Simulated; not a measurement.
## What moves the field gradients of Li5NCl2?

Cell of run 1: a Materials Project structure (computed, not necessarily an observed phase).

```
Li N Cl
1.0
     6.75901    0.00000    0.00000
     0.00000    3.65927    0.00000
    -0.78856    0.00000    9.21539
Li N Cl
10 2 4
Direct
  0.53087 0.50000 0.72999
  0.96085 0.00000 0.74679
  0.03915 0.00000 0.25321
  0.62792 0.00000 0.43593
  0.32479 0.00000 0.10737
  0.67521 0.00000 0.89263
  0.46913 0.50000 0.27001
  0.21385 0.50000 0.40178
  0.37208 0.00000 0.56407
  0.78616 0.50000 0.59822
  0.66428 0.00000 0.66654
  0.33572 0.00000 0.33346
  0.16584 0.50000 0.66097
  0.00000 0.00000 0.00000
  0.50000 0.50000 0.00000
  0.83416 0.50000 0.33903
```

Sites (sets of like atoms) are named by element and the number of their first atom in this list.

All runs are DFT with the program (plane waves and PAW, scalar-relativistic unless spin–orbit coupling is named, Γ-centred meshes, Fermi–Dirac smearing where given) in this cell.

Run 1: PBE, atoms as given; 420 eV, 4×8×3 k-points, smearing 0.02 eV.
Run 2: r2SCAN, atoms as given; 500 eV, 4×8×3 k-points, smearing 0.02 eV.
Run 3: PBE, gradients read without the response of the cores, atoms as given; 420 eV, 4×8×3 k-points, smearing 0.02 eV.

| run | Cl13 V_zz (η) | Cl14 V_zz (η) | Cl15 V_zz (η) |
| --- | --- | --- | --- |
| 1 | 4.22 (0.90) | 6.20 (0.94) | -6.40 (0.52) |
| 2 | ? | ? | ? |
| 3 | 4.16 (0.90) | 6.08 (0.94) | -6.29 (0.52) |

V_zz in 10²¹ V/m²; 3 of the 9 sets of like atoms are followed.

Question: Estimate the row of run 2.

Answer: Cl13: 3.94 (0.91); Cl14: -5.57 (1.00); Cl15: -5.87 (0.52). It lies nearest to run 3, from whose tensors on these sites it differs by 0.51 at most (largest principal value of the difference, on Cl14). Taken one at a time, the functional (r2SCAN with its higher cutoff) moves the tensors on these sites by up to 0.63 (largest principal value of the change, on Cl14), the response of the cores by 0.12 (Cl14). On some sites the largest principal value moves to another axis from run to run, and the sign of V_zz can flip with it. On Cl14 η is near 1, so the change of sign is little more than a relabelling of axes.

Timing: 3 timed runs behind this (inputs of 16 atoms) took 36 to 79 s of wall time each, on one thread of Arm Neoverse V1. Launch command: `dft run input.yaml --threads 1 --pin off --max-ram 2560MiB --backend cpu --events-out ev --progress --plain --runs-dir out`. The hosts were shared, so the times are rough. The program was a development build.
